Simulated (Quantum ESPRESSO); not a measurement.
**TaSe2 under changes of volume**

One of the cells (23.469 Å³/atom); the others are scaled copies at fixed shape and fractional positions:

```xyz
3
Lattice="3.5098 0.0000 0.0000 -1.7549 3.0396 0.0000 0.0000 0.0000 6.5996" Properties=species:S:1:pos:R:3 pbc="T T T"
Ta    0.0000    0.0000    0.0000
Se    0.0000    2.0264    1.6275
Se    1.7549    1.0132    4.9721
```

The cell is a database's computed one.

```yaml
Program: Quantum ESPRESSO 7.5
Functional: PBE
Potentials_or_basis: SSSP 1.3 efficiency PBE
Cutoff: 748 eV
Density_cutoff: 5987 eV
k_mesh: 9 × 9 × 4
Occupations: fermi-dirac, width 0.05 eV
Spin: no spin polarisation
```

```csv
volume (Å³/atom),energy over the lowest point (meV/atom),pressure (GPa),largest force (eV/Å)
22.061,42.39,8.6,1.303
22.531,21.21,5.9,0.946
23.000,7.56,3.5,0.616
23.469,0.71,1.3,0.310
23.939,0.00,-0.7,0.026
24.408,?,?,?
24.878,14.63,-4.1,0.480
```

Q: What does the run at 24.408 Å³/atom give?

A: Energy over the lowest point 4.82 meV/atom; pressure -2.5 GPa; largest force 0.237 eV/Å.

Worked out: A Birch-Murnaghan fit of order 3 (a polynomial in V^(-2/3)) to the other rows has its minimum at 23.76 Å³/atom with B0 = V·E''(V) = 99 GPa and B' = 4.1 at fixed shape and positions, which overstates the stiffness. It gives 4.80 meV/atom at 24.408 Å³/atom, against the run's 4.82, and -dE/dV = -2.5 GPa, against -2.5.

Energies are extrapolated to zero smearing.

Caveats: this functional lacks dispersion, which binds the layers, so the pressure and a relaxed spacing across them are unreliable; forces of over 1 eV/Å show positions far from the minimum, so gaps and moduli don't describe the material at rest (some runs).

Time and hardware: 7 timed runs behind this (PBE single point; inputs of 3 atoms) took 61 to 71 s of wall time each (median 64 s), on one thread of Intel Xeon Platinum 8488C (Sapphire Rapids). Launch command: `OMP_NUM_THREADS=1 pw.x -in pw.in > pw.out`. The hosts were shared, so the times are rough.
